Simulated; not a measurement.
MgSc under changes of volume

One of the cells (23.259 Å³/atom); the others are scaled copies at fixed shape and fractional positions:

```
Sc Mg
1.0
     3.59645    0.00000    0.00000
     0.00000    3.59645    0.00000
     0.00000    0.00000    3.59645
Sc Mg
1 1
Direct
  0.50000 0.50000 0.50000
  0.00000 0.00000 0.00000
```

The cell comes from a database or a generator and needn't be the stable form of this composition.

* Program: an electronic-structure code
* Functional: PBE
* Potentials or basis: built-in PAW
* Cutoff: 420 eV (not typed: the program's choice for these potentials)
* k mesh: 7 × 7 × 7
* Occupations: fermi-dirac, width 0.05 eV
* Spin: no spin polarisation

```tsv
volume (Å³/atom)	energy over the lowest point (meV/atom)	pressure (GPa)
21.864	?	?
22.329	5.72	2.2
22.794	1.28	1.0
23.259	0.00	0.0
23.724	1.59	-1.0
24.189	5.78	-1.8
24.655	12.36	-2.6
```

Task: What does the run at 21.864 Å³/atom give?

Result: Energy over the lowest point 13.64 meV/atom; pressure 3.4 GPa.

Worked out: A Birch-Murnaghan fit of order 3 (a polynomial in V^(-2/3)) to the other rows has its minimum at 23.23 Å³/atom with B0 = V·E''(V) = 50 GPa and B' = 3.8. It gives 13.64 meV/atom at 21.864 Å³/atom, against the run's 13.64, and -dE/dV = 3.4 GPa, against 3.4.

Energies are extrapolated to zero smearing.

Time and hardware: 7 timed runs behind this (PBE single point; inputs of 2 atoms) took 0.47 to 1.4 s of wall time each (median 0.53 s), on 2 threads of Arm Neoverse V2. Launch command: `dft run input.yaml --threads 2 --pin off --max-ram 5120MiB --backend cpu --events-out ev --progress --plain --runs-dir out`. The hosts were shared, so the times are rough. The program was a development build.
